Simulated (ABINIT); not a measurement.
LiO, 2 atoms in the cell. It takes space group P4/mmm (No. 123, tetragonal). The conventional cell has a = 2.672 Å, b = 2.672 Å, c = 2.132 Å, α = 90.00°, β = 90.00°, γ = 90.00°. Around O (site symmetry 4/mmm) lie 2 O at 2.13 Å and 8 Li at 2.17 Å. Li (site symmetry 4/mmm) is surrounded by 2 Li at 2.13 Å and 8 O at 2.17 Å. The cell comes from a database or a generator and needn't be the stable form of this composition.

| Property | Result |
| --- | --- |
| Program | ABINIT 10.8.3 (patched build) |
| Task | relaxation of cell and atoms |
| Functional | PBE |
| Dispersion | D3 |
| Potentials or basis | JTH PAW PBE v2.0 |
| Cutoff | 626 eV |
| k mesh | 10 × 10 × 12 |
| Occupations | fermi-dirac, width 0.05 eV |
| Spin | no spin polarisation |
| Cell freedom (optcell) | 2 |
| Cutoff smearing ecutsm (Ha) | 0.5 |
| Optimiser (ionmov) | 22 |
| Force stop (Ha/bohr) | 0.0002 |
| Fine-grid cutoff | 1224.51 eV |

Potentials or basis: JTH PAW PBE v2.0.

Launch:

```console
$ abinit run.abi > log 2>&1
```

Hardware: 1 thread of Arm Neoverse V1, with other jobs on the host.

Q: How long does it take, and how much memory?

A: Run time: 2.6 min on 1 thread of Arm Neoverse V1, on a shared host, peak memory 0.11 GiB. Counts: scf iterations 81, mpi ranks 1, k points 147, bands 9, plane waves 696, ion steps 10.
